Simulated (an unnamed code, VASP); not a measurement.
# One calculation of HgS, two programs

Contents of INCAR:

```
  PREC = Accurate
  ENCUT = 520
  EDIFF = 1E-6
  ISMEAR = 0
  SIGMA = 0.015
  LREAL = False
  LASPH = True
  NELM = 60
  ALGO = Normal
  ISIF = 2
  LWAVE = False
  LCHARG = True
  GGA = PE
  LELF = True
  LVHAR = True
```

File KPOINTS:

```
Automatic mesh
0
Gamma
  8 8 8
```

POSCAR

```
HgS
1.0
    0.0000000000      2.9258500000      2.9258500000
    2.9258500000      0.0000000000      2.9258500000
    2.9258500000      2.9258500000      0.0000000000
Hg S
1 1
Direct
    0.0000000000      0.0000000000      0.0000000000
    0.7500000000      0.7500000000      0.7500000000
```

Contents of input.yaml:

```yaml
crystal:
  lattice:
    - [0.0, 2.92585, 2.92585]
    - [2.92585, 0.0, 2.92585]
    - [2.92585, 2.92585, 0.0]
  atoms:
    - { symbol: Hg, position: [0.0, 0.0, 0.0] }
    - { symbol: S, position: [0.75, 0.75, 0.75] }
hamiltonian:
  xc: pbe
  pseudopotentials: { kind: paw }
kpoints:
  mp_grid: { grid: [8, 8, 8] }
scf:
  occupations: { method: gaussian, width: 0.015 }
output:
  forces: true
  stress: true
  eigenvalues: true
  write_density: true
  write_potential: true
  elf: true
  volumetric_format: npy
```

Measurements of this composition are mostly on another form, of space group No. 152.

Alike in both runs: task single point; functional PBE; k mesh 8 × 8 × 8; occupations gaussian, width 0.015 eV; no spin polarisation.

|  | VASP | unnamed code |
| --- | --- | --- |
| version | VASP 6.6.1 | unnamed code |
| potentials or method | VASP PAW PBE potentials, release 64 (Hg, S) | unnamed-code PAW |
| plane-wave cutoff (eV) | 520 | 420 |
| valence electrons in the cell | 18 | 26 |

VASP gave:

* gap on the k mesh at the Fermi level (eV): none
* pressure (GPa): 4.7

Problem. What did the unnamed code give for the same quantities?

Solution. gap on the k mesh at the Fermi level (eV): none; pressure (GPa): 4.3.

A gap of «none» marks a metal or a gap that the smearing closes. The two sets of potentials don't hold the same shells in valence.

Spin-orbit coupling is left out, which matters for the levels of Hg.

Run times:

|  | VASP | unnamed code |
| --- | --- | --- |
| wall time | not given | 2.5 s |
| run on | 1 core | 2 threads |
| processor | Intel Xeon Platinum 8259CL (Skylake/Cascade Lake) | Intel Xeon at 2.5 GHz (Skylake/Cascade Lake) |
| launch command | `mpirun -np 1 vasp_std > vasp.out` | `dft run input.yaml --threads 2 --pin off --max-ram 5632MiB --backend cpu --events-out ev --progress --plain --runs-dir out` |

Each run was timed once on a shared host, so it is rough. A run may also have computed things that aren't shown. The unnamed code was a development build.
